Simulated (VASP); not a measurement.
# AlP (F-43m) in VASP: notebook

AlP is run at these levels: LDA, PBE; tasks: single point.

Everything below comes from runs of VASP 6.6.1. Logs are shortened: lines on timing, memory, paths and dates and some standing lists are left out, and cuts for length are marked.

**Measured values to compare with.**

A printed reference work, data compilation reports, for a bulk crystal of AlP at 4.2 K: band gap 2.505 eV (indirect).

The results are compared with them further down.

### Step 1. The cell of the first run

It takes space group F-43m (No. 216, cubic). The conventional cell has a = 5.377 Å, b = 5.377 Å, c = 5.377 Å, α = 90.00°, β = 90.00°, γ = 90.00°. P (site symmetry -43m) has 4 Al at 2.33 Å within 3.1 Å. Within 3.1 Å of Al (site symmetry -43m) lie 4 P at 2.33 Å.

### Step 2. Single point, LDA

The input, INCAR:

```
ALGO     = Normal         # electronic algorithm
EDIFF    = 1E-6           # SCF threshold, eV
ENCUT    = 500            # plane-wave cutoff, eV
GGA_COMPAT= False        
ISIF     = 2              # what is computed and relaxed
ISMEAR   = -1             # smearing method
LASPH    = True           # aspherical terms in the spheres
LCHARG   = True           # write CHGCAR
LELF     = True           # ELF
LREAL    = False          # projectors in reciprocal space
LVHAR    = True         
LWAVE    = False          # write WAVECAR
NBANDS   = 11             # bands
NELM     = 120            # most SCF steps
PREC     = Accurate       # precision mode
SIGMA    = 0.05           # smearing width, eV
```

The input, KPOINTS:

```
k-points
0
Gamma
  8 8 8
```

The input, POSCAR:

```
AlP
1.0
    0.0000000000      2.6886644034      2.6886644034
    2.6886644034      0.0000000000      2.6886644034
    2.6886644034      2.6886644034      0.0000000000
P Al
1 1
Direct
    0.7500000000      0.7500000000      0.7500000000
    0.0000000000      0.0000000000      0.0000000000
```

Potentials or basis: VASP PAW LDA potentials, release 64 (P, Al).

The run is started by

```
$ cat potpaw_LDA.64/P/POTCAR potpaw_LDA.64/Al/POTCAR > POTCAR
$ mpirun -np 1 vasp_std > vasp.out
```

OUTCAR:

```text
EDIFF = 1E-6
   ENCUT = 500
   ISIF = 2
   ISMEAR = -1
   LASPH = True
   LREAL = False
   NELM = 120
   PREC = Accurate

 ion  position               nearest neighbor table
   1  0.750  0.750  0.750-   2 2.33   2 2.33   2 2.33   2 2.33
   2  0.000  0.000  0.000-   1 2.33   1 2.33   1 2.33   1 2.33

  LATTYP: Found a face centered cubic cell.
 ALAT       =     5.3773288068

  Lattice vectors:

 A1 = (   0.0000000000,   2.6886644034,   2.6886644034)
 A2 = (   2.6886644034,   0.0000000000,   2.6886644034)
 A3 = (   2.6886644034,   2.6886644034,   0.0000000000)

Analysis of symmetry for initial positions (statically):
=====================================================================
 Subroutine PRICEL returns:
 Original cell was already a primitive cell.

 Routine SETGRP: Setting up the symmetry group for a
 face centered cubic supercell.

 Subroutine GETGRP returns: Found 24 space group operations
 (whereof 24 operations were pure point group operations)
 out of a pool of 48 trial point group operations.

The static configuration has the point symmetry T_d .

Analysis of symmetry for dynamics (positions and initial velocities):
=====================================================================
 Subroutine PRICEL returns:
 Original cell was already a primitive cell.

 Routine SETGRP: Setting up the symmetry group for a
 face centered cubic supercell.

 Subroutine GETGRP returns: Found 24 space group operations
 (whereof 24 operations were pure point group operations)
 out of a pool of 48 trial point group operations.

The dynamic configuration has the point symmetry T_d .

 Subroutine INISYM returns: Found 24 space group operations
 (whereof 24 operations are pure point group operations),
 and found     1 'primitive' translations

----------------------------------------------------------------------------------------

                                     Primitive cell

  volume of cell :      38.8723

  direct lattice vectors                    reciprocal lattice vectors
     0.000000000  2.688664403  2.688664403    -0.185965939  0.185965939  0.185965939
     2.688664403  0.000000000  2.688664403     0.185965939 -0.185965939  0.185965939
     2.688664403  2.688664403  0.000000000     0.185965939  0.185965939 -0.185965939

  length of vectors
     3.802345664  3.802345664  3.802345664     0.322102455  0.322102455  0.322102455

  position of ions in fractional coordinates (direct lattice)
     0.750000000  0.750000000  0.750000000
     0.000000000  0.000000000  0.000000000

  ion indices of the primitive-cell ions
   primitive index   ion index
                 1           1
                 2           2

----------------------------------------------------------------------------------------

 KPOINTS: k-points

Automatic generation of k-mesh.
 Grid dimensions read from file:
 generate k-points for:    8    8    8

 Generating k-lattice:

  Cartesian coordinates                     Fractional coordinates (reciprocal lattice)
    -0.023245742  0.023245742  0.023245742     0.125000000  0.000000000  0.000000000
     0.023245742 -0.023245742  0.023245742     0.000000000  0.125000000  0.000000000
     0.023245742  0.023245742 -0.023245742     0.000000000  0.000000000  0.125000000

  Length of vectors
     0.040262807  0.040262807  0.040262807

  Shift w.r.t. Gamma in fractional coordinates (k-lattice)
     0.000000000  0.000000000  0.000000000

 Subroutine IBZKPT returns following result:
 ===========================================

 Found     29 irreducible k-points:

 Following reciprocal coordinates:
            Coordinates               Weight
  0.000000  0.000000  0.000000      1.000000
  0.125000  0.000000  0.000000      8.000000
  0.250000  0.000000  0.000000      8.000000
  0.375000  0.000000  0.000000      8.000000
  0.500000  0.000000  0.000000      4.000000
  0.125000  0.125000  0.000000      6.000000
[... 16 lines left out ...]
  0.500000  0.250000  0.125000     48.000000
 -0.375000  0.250000  0.125000     24.000000
 [... further k-points ...]
   k-points           NKPTS =     29   k-points in BZ     NKDIM =     29   number of bands    NBANDS=     11
   number of dos      NEDOS =    301   number of ions     NIONS =      2
   total plane-waves  NPLWV =  21952
   dimension x,y,z NGX =    28 NGY =   28 NGZ =   28
   dimension x,y,z NGXF=    56 NGYF=   56 NGZF=   56
   ions per type =               1   1
   NGX,Y,Z   is equivalent  to a cutoff of  12.24, 12.24, 12.24 a.u.
   NGXF,Y,Z  is equivalent  to a cutoff of  24.48, 24.48, 24.48 a.u.
 SYSTEM =  unknown system
   PREC   = accura    normal or accurate (medium, high low for compatibility)
   ISTART =      0    job   : 0-new  1-cont  2-samecut
   ICHARG =      2    charge: 1-file 2-atom 10-const
   ISPIN  =      1    spin polarized calculation?
   LNONCOLLINEAR =      F non collinear calculations
   LSORBIT =      F    spin-orbit coupling
   LASPH  =      T    aspherical Exc in radial PAW
   ENCUT  =  500.0 eV  36.75 Ry    6.06 a.u.   6.93  6.93  6.93*2*pi/ulx,y,z
   NELM   =    120;   NELMIN=  2; NELMDL= -5     # of ELM steps
   EDIFF  = 0.1E-05   stopping-criterion for ELM
   LREAL  =      F    real-space projection
   EDIFFG = 0.1E-04   stopping-criterion for IOM
   NSW    =      0    number of steps for IOM
   IBRION =     -1    ionic relax: 0-MD 1-quasi-New 2-CG
   NFREE  =      0    steps in history (QN), initial steepest desc. (CG)
   ISIF   =      2    stress and relaxation
   ISYM   =      2    0-nonsym 1-usesym 2-fastsym
   POTIM  = 0.5000    time-step for ionic-motion
   TEBEG  =    0.0;   TEEND  =   0.0 temperature during run
   PSTRESS=    0.0 pullay stress
   NELECT =       8.0000    total number of electrons
   NUPDOWN=      -1.0000    fix difference up-down
   EMIN   =  10.00;   EMAX   =-10.00  energy-range for DOS
   EFERMI =   0.00;   METHOD = LEGACY
   ISMEAR =    -1;   SIGMA  =   0.05  broadening in eV -4-tet -1-fermi 0-gaus
   EFERMI_NEDOS =   21; number of points for ismear=-14 and -15
   IALGO  =     38    algorithm
   IMIX   =      4    mixing-type and parameters
     AMIX     =   0.40;   BMIX     =  1.00
     AMIX_MAG =   1.60;   BMIX_MAG =  1.00
  volume/ion in A,a.u.               =      19.44       131.16
  Fermi-wavevector in a.u.,A,eV,Ry     =   0.966551  1.826517 12.710853  0.934221
  Thomas-Fermi vector in A             =   2.096362
   LORBIT       =      0    0 simple, 1 ext, 2 COOP (PROOUT), +10 PAW based schemes
   GGA     = CA    functional components
   LHFCALC =     F    Hartree Fock is set to
   AEXX    =    0.0000 exact exchange contribution
   IVDW    =     0    specifies the selected vdW correction
   LEPSILON=     F    determine dielectric tensor
   LRPA    =     F    only Hartree local field effects (RPA)
 non-spin polarized calculation
  energy-cutoff  :      500.00
  volume of cell :       38.87
 maximum number of plane-waves:       998
   NGX = 13   NGY = 13   NGZ = 13

 number of electron       7.9999999 magnetization

 Free energy of the ion-electron system (eV)
  ---------------------------------------------------
  ext. energy  EPLUGINS =         0.00000000
  ---------------------------------------------------
  free energy    TOTEN  =       -11.40026274 eV

  energy without entropy =      -11.40026271  energy(sigma->0) =      -11.40026273

 E-fermi :   5.5651     XC(G=0):  -9.6230

 val. band max:        4.8804367442   @ k =   0.0000   0.0000   0.0000
 cond. band min:       6.2312977263   @ k =   0.5000   0.5000   0.0000
 fundamental gap:      1.3508609821
 Fermi energy:         5.5650829183

 k-point     1 :       0.0000    0.0000    0.0000
  band No.  band energies     occupation
      1      -6.8932      2.00000
      2       4.8804      2.00000
      3       4.8804      2.00000
      4       4.8804      2.00000
      5       8.3931      0.00000
      6       9.4155      0.00000
      7       9.4155      0.00000
      8       9.4155      0.00000
      9      13.7439      0.00000
     10      13.7439      0.00000
     11      15.1955      0.00000

 k-point     2 :       0.1250    0.0000    0.0000
  band No.  band energies     occupation
      1      -6.7107      2.00000
      2       3.6184      2.00000
      3       4.7239      2.00000
      4       4.7239      2.00000
      5       8.7016      0.00000
      6       9.7122      0.00000
      7       9.7122      0.00000
      8      10.0577      0.00000
      9      13.2159      0.00000
     10      13.2159      0.00000
     11      15.8103      0.00000

 k-point     3 :       0.2500    0.0000    0.0000
  band No.  band energies     occupation
      1      -6.1943      2.00000
      2       1.5865      2.00000
      3       4.4164      2.00000
      4       4.4164      2.00000
      5       8.2483      0.00000
      6      10.0097      0.00000
      7      10.0097      0.00000
      8      11.9618      0.00000
      9      13.1967      0.00000
     10      13.1967      0.00000
     11      15.2129      0.00000

 k-point     4 :       0.3750    0.0000    0.0000
  band No.  band energies     occupation
      1      -5.4897      2.00000
      2      -0.1439      2.00000
      3       4.1732      2.00000
      4       4.1732      2.00000
      5       7.8587      0.00000
      6       9.7803      0.00000
      7       9.7803      0.00000
      8      13.0464      0.00000
      9      14.6578      0.00000
     10      14.6578      0.00000
     11      15.6316      0.00000
[... 239 lines left out ...]
 k-point    22 :       0.3750    0.2500    0.1250
  band No.  band energies     occupation
      1      -5.7553      2.00000
      2       1.2821      2.00000
      3       2.8637      2.00000
      4       3.9173      2.00000
      5       8.6679      0.00000
      6       9.7421      0.00000
      7      10.2927      0.00000
      8      11.7534      0.00000
      9      13.3181      0.00000
     10      15.8185      0.00000
     11      17.9835      0.00000

 k-point    23 :       0.5000    0.2500    0.1250
  band No.  band energies     occupation
      1      -5.1061      2.00000
      2       0.0979      2.00000
      3       2.2780      2.00000
      4       3.5056      2.00000
      5       8.7679      0.00000
      6       9.6529      0.00000
      7      10.9410      0.00000
      8      12.0391      0.00000
      9      14.4761      0.00000
     10      16.3436      0.00000
     11      17.8458      0.00000

 k-point    24 :      -0.3750    0.2500    0.1250
  band No.  band energies     occupation
      1      -4.7418      2.00000
      2      -0.5125      2.00000
      3       2.1449      2.00000
      4       3.3043      2.00000
      5       8.7650      0.00000
      6       9.3710      0.00000
      7      11.8285      0.00000
      8      12.6464      0.00000
      9      13.9683      0.00000
     10      16.4162      0.00000
     11      17.8421      0.00000

 [... further k-points ...]

------------------------ aborting loop because EDIFF is reached ----------------------------------------

  FORCE on cell =-STRESS in cart. coord.  units (eV):
  Direction    XX          YY          ZZ          XY          YZ          ZX
  --------------------------------------------------------------------------------------
  -------------------------------------------------------------------------------------
  Total        0.7477542      0.7477542      0.7477542      0.0000000      0.0000000      0.0000000
  in kB       30.8197890     30.8197890     30.8197890      0.0000000      0.0000000      0.0000000
  external PRESSURE =      30.8197890 kB  Pullay stress =       0.0000000 kB

 VOLUME and BASIS-vectors are now :
 -----------------------------------------------------------------------------
  energy-cutoff  :      500.00
  volume of cell :       38.87
      direct lattice vectors                 reciprocal lattice vectors
     0.000000000  2.688664403  2.688664403    -0.185965939  0.185965939  0.185965939
     2.688664403  0.000000000  2.688664403     0.185965939 -0.185965939  0.185965939
     2.688664403  2.688664403  0.000000000     0.185965939  0.185965939 -0.185965939

 POSITION                                       TOTAL-FORCE (eV/Angst)
 -----------------------------------------------------------------------------------
      4.03300      4.03300      4.03300        -0.000000     -0.000000     -0.000000
      0.00000      0.00000      0.00000         0.000000      0.000000      0.000000
 -----------------------------------------------------------------------------------
    total drift:                               -0.000000     -0.000000     -0.000000

  FREE ENERGIE OF THE ION-ELECTRON SYSTEM (eV)
  ---------------------------------------------------
  free  energy   TOTEN  =       -11.4002627427 eV

  energy  without entropy=      -11.4002627139  energy(sigma->0) =      -11.40026273
```

Run time: 8 s. Hardware: 1 thread of Intel Xeon Platinum 8375C at 2.90GHz (Ice Lake), shared host; peak memory 0.14 GiB.

Results:

* Free energy: -11.4003 eV
* Pressure: 3.1 GPa
* Band gap on the k mesh: 1.35 eV, indirect (least direct gap 3.51 eV)

Levels at points of the mesh, in eV from the valence-band top:
```tsv
k point	band 1	band 2	band 3	band 4	band 5	band 6	band 7	band 8	band 9
(0.00, 0.00, 0.00)	-11.77	0.00	0.00	0.00	3.51	4.54	4.54	4.54	8.86
(0.50, 0.00, 0.00)	-9.96	-5.79	-0.79	-0.79	2.84	4.74	4.74	8.19	11.65
(0.50, 0.50, 0.00)	-9.24	-5.51	-2.21	-2.21	1.35	2.31	11.28	11.28	12.24
```

(Continued in part 2 of 2.)
